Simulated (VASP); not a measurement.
# Find the fault: BN, RPA pressure from two volumes

BN, F-43m (no. 216), 2 atoms in the cell. PBE, RPA total energies; PAW potentials N_GW, B_GW (PBE set).

The run ends normally, but its results are wrong: RPA pressure 29.12 in place of -1.47 GPa.

The input:

INCAR.step1:
```
ALGO = Normal
EDIFF = 1E-8
ENCUT = 500
GGA = PE
ISMEAR = 0
KPAR = 4
LASPH = T
LCHARG = F
LREAL = F
LWAVE = T
PREC = Accurate
SIGMA = 0.05
```

INCAR.step2:
```
AEXX = 1.0
AGGAC = 0.0
ALDAC = 0.0
ALGO = Eigenval
EDIFF = 1E-8
ENCUT = 500
GGA = PE
HFRCUT = -1
ISMEAR = 0
KPAR = 4
LASPH = T
LCHARG = F
LHFCALC = T
LREAL = F
LWAVE = F
NELM = 1
PREC = Accurate
PRECFOCK = Fast
SIGMA = 0.05
```

INCAR.step3:
```
ALGO = ACFDT
EDIFF = 1E-8
ENCUT = 500
ENCUTGW = 30
ESF_SPLINES = T
GGA = PE
ISMEAR = 0
LASPH = T
LCHARG = F
LREAL = F
LWAVE = F
NOMEGA = 12
PREC = Accurate
PRECFOCK = Fast
SIGMA = 0.05
```

KPOINTS.step1:
```
Automatic mesh
0
Gamma
  6 6 6
  0 0 0
```

KPOINTS.step3:
```
Automatic mesh
0
Gamma
  4 4 4
  0 0 0
```

POSCAR.step1:
```
BN
1.0
    0.0000000000      1.7946866064      1.7946866064
    1.7946866064      0.0000000000      1.7946866064
    1.7946866064      1.7946866064      0.0000000000
N B
1 1
Direct
    0.2500000000      0.2500000000      0.2500000000
    0.0000000000      0.0000000000      0.0000000000
```

POSCAR.step4:
```
BN
1.0
    0.0000000000      1.8309526724      1.8309526724
    1.8309526724      0.0000000000      1.8309526724
    1.8309526724      1.8309526724      0.0000000000
N B
1 1
Direct
    0.2500000000      0.2500000000      0.2500000000
    0.0000000000      0.0000000000      0.0000000000
```

Commands (each step's output is kept before the next begins):
```
cat potpaw_PBE.64/N_GW/POTCAR potpaw_PBE.64/B_GW/POTCAR > POTCAR
cp INCAR.step1 INCAR
cp KPOINTS.step1 KPOINTS
cp POSCAR.step1 POSCAR
mpirun -np 4 vasp_std > vasp.out
cp INCAR.step2 INCAR
mpirun -np 4 vasp_std > vasp.out
rm WAVECAR CHG
cp INCAR.step3 INCAR
cp KPOINTS.step3 KPOINTS
mpirun -np 4 vasp_std > vasp.out
rm WAVECAR CHG
cp INCAR.step1 INCAR
cp KPOINTS.step1 KPOINTS
cp POSCAR.step4 POSCAR
mpirun -np 4 vasp_std > vasp.out
cp INCAR.step2 INCAR
mpirun -np 4 vasp_std > vasp.out
rm WAVECAR CHG
cp INCAR.step3 INCAR
cp KPOINTS.step3 KPOINTS
mpirun -np 4 vasp_std > vasp.out
```

## Answer

Cause: response cutoff far too low.

Changes that mend it:
```
(steps 3 and 6)
- ENCUTGW = 30
```

The working inputs serve as the yardstick here. Their own meshes and cutoffs needn't be converged.

Time and hardware: 3 timed runs behind this (inputs of 2 atoms) took 23 s to 69 min of wall time each, on 4 MPI ranks of Intel Xeon 6975P-C (Granite Rapids). Among them: PBE relaxation, 69 min. The hosts were shared with other jobs, which can slow a run.
